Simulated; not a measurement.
The cell is COD entry 9008815, as deposited and not checked against the literature; nothing was relaxed.

A run of the program printed the following.

```
Li: projections on atomic orbitals take those of the free atom 1s2 2s1, of charge +0.00 (hamiltonian.pseudopotentials.projection_atoms)
Ag: projections on atomic orbitals take those of the free atom 1s2 2s2 2p6 3s2 3p6 3d10 4s2 4p6 4d10 5s1, of charge +0.00 (hamiltonian.pseudopotentials.projection_atoms)
LAPW: plane waves up to 7.401 Å⁻¹, error target 5.0e-4 eV per atom; small_component_spin mean_spin; Li in spheres of 1.160 Å, 3 of its electrons in bands, Dirac shells []; Ag in spheres of 1.584 Å, 19 of its electrons in bands, Dirac shells []
Engine: dft
Pseudopotentials: kind: all_electron
Pseudopotential: Li, LAPW, valence charge 3, Koelling and Harmon's equation, gaussian nucleus
Pseudopotential: Ag, LAPW, valence charge 19, Koelling and Harmon's equation, gaussian nucleus
Functional definition: PBE
  parameter kappa = 0.804
  parameter beta = 0.06672455060314922
  exchange = pbe_x(kappa = kappa, mu = beta*pi^2/3)
  correlation = pbe_c(beta = beta)
Crystal: 2 atoms, lattice volume = 31.795 Å³
Basis set: ecut = 208.66535114053323 eV, 203 PW (Γ), exchange–correlation at level 2
Bands: 15, of which v1, the nominal top of the filled ones, is band 11 counted from 1 (10 counted from 0)
Symmetry: 48 space group operations
Space group: Pm-3m (ITA 221), of the structure as read, at distance tolerance 3.2e-5 Å
k-points: 84 of 2197
Non-local potential: Li, projectors of the file, none
Non-local potential: Ag, projectors of the file, none
Initial density: superposition of atomic densities (chi_scale 0.1, normalization cell, long waves kept (reshape's long-wave potential 0.00 eV rms))
Initial wavefunctions: plane waves of lowest kinetic energy (no species holds an atomic orbital)
Functional: x = pbe(κ = 0.804, μ = 0.2195149727645171), c = pbe(β = 0.06672455060314922)
iter 1 solved again at ethr=6.86e-4 eV; its pass at ethr=1.00e-1 eV (dr2=1.51e-1 eV) is discarded
SCF iter   1: F=—  HF=-144862.009507 eV  |F-HF|=—  |Δ(HF+E_count)|=         —  Δρ=1.87e-2  dr2=1.52e-1  ethr=6.86e-4  ⟨swp⟩=2.7  Hψ=8655  notcnv=0
preconditioner: auto → none  [metal: Δε(μ)=0.086 eV  Ē_g=9.785 eV  σ=0.050 eV  W_gap=0.39  n_scr=6 (ndim 8)  ℏωp=22.8 eV  f_vac=0.000  D(μ)=0.56/eV (n_scr^D=0)  sad-step TF]
iter 2 solved again at ethr=2.58e-5 eV; its pass at ethr=6.86e-4 eV (dr2=5.67e-3 eV) is discarded
SCF iter   2: F=—  HF=-144861.703963 eV  |F-HF|=—  |Δ(HF+E_count)|=   3.06e-1  Δρ=3.98e-3  dr2=5.66e-3  ethr=2.58e-5  ⟨swp⟩=2.0  Hψ=6901  notcnv=0
SCF iter   3: F=—  HF=-144861.443992 eV  |F-HF|=—  |Δ(HF+E_count)|=   2.60e-1  Δρ=1.90e-3  dr2=1.23e-3  ethr=2.57e-5  ⟨swp⟩=3.0  Hψ=4296  notcnv=0
SCF iter   4: F=—  HF=-144861.440743 eV  |F-HF|=—  |Δ(HF+E_count)|=         —  Δρ=7.28e-4  dr2=1.66e-4  ethr=5.58e-6  ⟨swp⟩=2.0  Hψ=3454  notcnv=0
the basis was enlarged: its passes take 63.6 KiB over the memory plan, 1 of 1 planned eigensolver slots
SCF iter   5: F=—  HF=-144861.440491 eV  |F-HF|=—  |Δ(HF+E_count)|=   2.53e-4  Δρ=1.47e-4  dr2=1.14e-5  ethr=7.55e-7  ⟨swp⟩=2.8  Hψ=3564  notcnv=0
SCF iter   6: F=—  HF=-144861.440461 eV  |F-HF|=—  |Δ(HF+E_count)|=   2.96e-5  Δρ=4.71e-5  dr2=1.22e-6  ethr=5.19e-8  ⟨swp⟩=2.0  Hψ=3454  notcnv=0
SCF iter   7: F=-144861.440459 eV  HF=-144861.440459 eV  |F-HF|=6.64e-8  |Δ(HF+E_count)|=   2.62e-6  Δρ=5.26e-6  dr2=1.54e-8  ethr=5.56e-9  ⟨swp⟩=2.0  Hψ=3456  notcnv=0
SCF 1 converged in 7 iterations: F = -144861.440459 eV  dr2 = 1.54e-8
NSCF: frozen V_eff on 57 k-points
SCF converged after 7 iterations
Free energy (F): -144861.440459 eV
Harris-Foulkes:  -144861.440459 eV  (|F-HF|=6.64e-8)
Internal energy: -144861.435595 eV  (E = F + TS)
E sigma→0 (E₀):  -144861.438027 eV
Entropy (-TS):   -0.004863 eV (-2.432 meV/atom)
Fermi energy:    10.967735 eV
--- Per-component energies (eV) ---
  E_band       = -418.804256
  E_kinetic    = 151451.711739
  E_xc         = -4117.688950
  E_electrostatic = -292195.458385  (all electrons and nuclei)
  E_smearing   = -0.004863  (= −TS)
  E_closure    = 0.000000  (closes the sum)
  E_atoms      = -144856.369176  (free atoms, spherical and without spin; not in F)
  Σ components = -144861.440459   (vs F -144861.440459, Δ=0.00e0)
  Basis errors (estimates in eV, not in F): energy 6.5e-5 per atom: plane waves 5.6e-5 (4.1e-5 summed), levels above the bands 1.6e-59, relativity 1.0e-8, radial functions 8.3e-6, core shells 3.2e-8; eigenvalues (radial functions only) 4.0e-6; not estimated: angular momenta, meshes, grids; target (lapw.basis_error) 5.0e-4; muffin-tin radii Li 1.160 Å, Ag 1.584 Å
--- Forces (eV/Å), atoms counted from 1 ---
  atom   1  Li     0.00000000     0.00000000     0.00000000
  atom   2  Ag     0.00000000    -0.00000000    -0.00000000
  max |Σ_I F_I| component: 4.79e-31 eV/Å
--- Stress (GPa, compression-positive) ---
        0.390010      -0.000000       0.000000
       -0.000000       0.390010       0.000000
        0.000000       0.000000       0.390010
  P = ⅓ Tr σ = 0.3900 GPa (3.900 kbar)
--- Band table (eV; the first three rows and the last of 84) ---
  k-point 0: bands = ["-81.1669", "-44.6190", "-44.6190", "-44.6190", "-34.8657", "4.8566", "5.6426", "5.6426", "7.0306", "7.0306", "7.0306", "17.7764", "17.7764", "17.7764", "22.4950"]
  k-point 1: bands = ["-81.1668", "-44.6206", "-44.6189", "-44.6189", "-34.8654", "4.9361", "5.6523", "5.6849", "6.9978", "6.9978", "7.0334", "17.1459", "17.9101", "17.9101", "22.4900"]
  k-point 2: bands = ["-81.1666", "-44.6251", "-44.6186", "-44.6186", "-34.8645", "5.1332", "5.6795", "5.8485", "6.9089", "6.9089", "7.0411", "15.8176", "18.3019", "18.3019", "22.4752"]
  k-point 83: bands = ["-81.1628", "-44.6418", "-44.6418", "-44.6418", "-34.8522", "5.6537", "5.6587", "5.6587", "7.4845", "7.4845", "14.4077", "15.1967", "15.1967", "17.4153", "17.4153"]
--- Löwdin populations: 2 sites ---
  site symbol       q [e]
     0     Li      2.7707
     1     Ag     47.0596
  spilling = 0.003394 (of n_electrons = 50.000000)
```

The cell and starting positions:

```
CELL_PARAMETERS angstrom
3.16800 0.00000 0.00000
0.00000 3.16800 0.00000
0.00000 0.00000 3.16800
ATOMIC_POSITIONS crystal
Li 0.00000 0.00000 0.00000
Ag 0.50000 0.50000 0.50000
```

Parts of the input that the log doesn't repeat:

```yaml
  band_path:
    path:
      - [0.0, 0.0, 0.0]
      - [0.0, 0.5, 0.0]
      - [0.5, 0.5, 0.0]
      - [0.0, 0.0, 0.0]
      - [0.5, 0.5, 0.5]
      - [0.0, 0.5, 0.0]
      - [0.5, 0.5, 0.5]
      - [0.5, 0.5, 0.0]
    npoints: 8
output:
  forces: true
  stress: true
  eigenvalues: true
  fatbands: true
  populations: true
  dos: { projected: true, de: 0.2, e_range: [-14, 8] }
```

(1) Write the input that produced this log.

## Answers

(1) 
```yaml
crystal:
  lattice:
    - [3.168, 0.0, 0.0]
    - [0.0, 3.168, 0.0]
    - [0.0, 0.0, 3.168]
  atoms:
    - { symbol: Li, position: [0.0, 0.0, 0.0] }
    - { symbol: Ag, position: [0.5, 0.5, 0.5] }
kpoints:
  mp_grid: { grid: [13, 13, 13] }
  band_path:
    path:
      - [0.0, 0.0, 0.0]
      - [0.0, 0.5, 0.0]
      - [0.5, 0.5, 0.0]
      - [0.0, 0.0, 0.0]
      - [0.5, 0.5, 0.5]
      - [0.0, 0.5, 0.0]
      - [0.5, 0.5, 0.5]
      - [0.5, 0.5, 0.0]
    npoints: 8
scf:
  occupations: { method: fermi_dirac, width: 0.05 }
hamiltonian:
  xc: pbe
  pseudopotentials: { kind: all_electron, lapw: { basis_error: 0.0005 } }
output:
  forces: true
  stress: true
  eigenvalues: true
  fatbands: true
  populations: true
  dos: { projected: true, de: 0.2, e_range: [-14, 8] }
```
This is the input that was run; digits and keys that the log doesn't show could differ in an equivalent one.

Cost: the run behind this (2 atoms in its input) took 15 s of wall time on one thread (processor not recorded). The program was a development build.
